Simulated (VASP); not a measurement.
# Be₂C: G0W0, by functional

Be₂C, Fm-3m (no. 225), 3 atoms in the cell.

| Functional | Quasiparticle gap on the mesh (eV) | Gap of the starting point on the mesh (eV) | Quasiparticle gap at the zone centre (eV) | Starting gap at the zone centre (eV) | Correction of the gap between the band edges on the mesh (eV) |
|---|---|---|---|---|---|
| LDA | 3.12 | 2.36 | 5.03 | 3.89 | 0.76 |
| PBE | 3.13 | 2.37 | 5.05 | 4.00 | 0.76 |
| PBEsol | 3.14 | 2.27 | 5.07 | 3.96 | 0.87 |
| r2SCAN | 3.29 | 2.84 | 5.22 | 4.51 | 0.45 |
| HSE06 | 3.51 | 3.38 | 5.49 | 5.17 | 0.13 |
| PBE0 | 3.78 | 4.17 | 5.76 | 5.96 | -0.39 |
| HSE03 | 3.42 | 3.10 | 5.39 | 4.87 | 0.32 |
| B3LYP | 3.64 | 4.22 | 5.55 | 5.69 | -0.58 |

Limits: the gaps are those between levels on the mesh, so a band edge that lies off it isn't seen; an odd mesh misses the points of the zone boundary, where band edges often lie.

## Input of the first row

INCAR.step1:
```
SYSTEM = Be2C
PREC = Accurate
ENCUT = 500
ISMEAR = 0
SIGMA = 0.05
LASPH = .TRUE.
LREAL = .FALSE.
GGA = CA
ALGO = Normal
EDIFF = 1E-8
NELM = 150
LWAVE = .TRUE.
LCHARG = .FALSE.
KPAR = 4
```

INCAR.step2, as INCAR.step1 but for:
```
- ALGO = Normal
- NELM = 150
+ ALGO = Exact
+ NELM = 1
+ ISTART = 1
+ NBANDS = 136
+ LOPTICS = .TRUE.
```

INCAR.step3:
```
SYSTEM = Be2C
PREC = Accurate
ENCUT = 500
ISMEAR = 0
SIGMA = 0.05
LASPH = .TRUE.
LREAL = .FALSE.
GGA = CA
ALGO = EVGW0
NBANDS = 136
NBANDSGW = 8
ENCUTGW = 200
NOMEGA = 96
PRECFOCK = Fast
ISTART = 1
LWAVE = .FALSE.
LCHARG = .FALSE.
NELMGW = 1
OMEGAMAX = 20
KPAR = 4
```

KPOINTS:
```
k-points
0
Gamma
  3 3 3
```

POSCAR:
```
Be2C
1.0
    0.0000000000      2.1650000000      2.1650000000
    2.1650000000      0.0000000000      2.1650000000
    2.1650000000      2.1650000000      0.0000000000
C Be
1 2
Direct
    0.0000000000      0.0000000000      0.0000000000
    0.7500000000      0.7500000000      0.7500000000
    0.2500000000      0.2500000000      0.2500000000
```

Commands (each step's output is kept before the next begins):
```
cat potpaw_LDA.64/C_GW/POTCAR potpaw_LDA.64/Be_GW/POTCAR > POTCAR
cp INCAR.step1 INCAR
mpirun -np 4 vasp_std > vasp.out
cp INCAR.step2 INCAR
mpirun -np 4 vasp_std > vasp.out
cp INCAR.step3 INCAR
mpirun -np 4 vasp_std > vasp.out
```

Changes of row 4 against the first:
```
(all steps)
- GGA = CA
+ METAGGA = R2SCAN
+ LMIXTAU = True
- cat potpaw_LDA.64/C_GW/POTCAR potpaw_LDA.64/Be_GW/POTCAR > POTCAR
+ cat potpaw_PBE.64/C_GW/POTCAR potpaw_PBE.64/Be_GW/POTCAR > POTCAR
```

VASP 6.6.1 took 5.1 s on 4 cores (Intel Xeon 6975P-C (Granite Rapids)), a shared host.
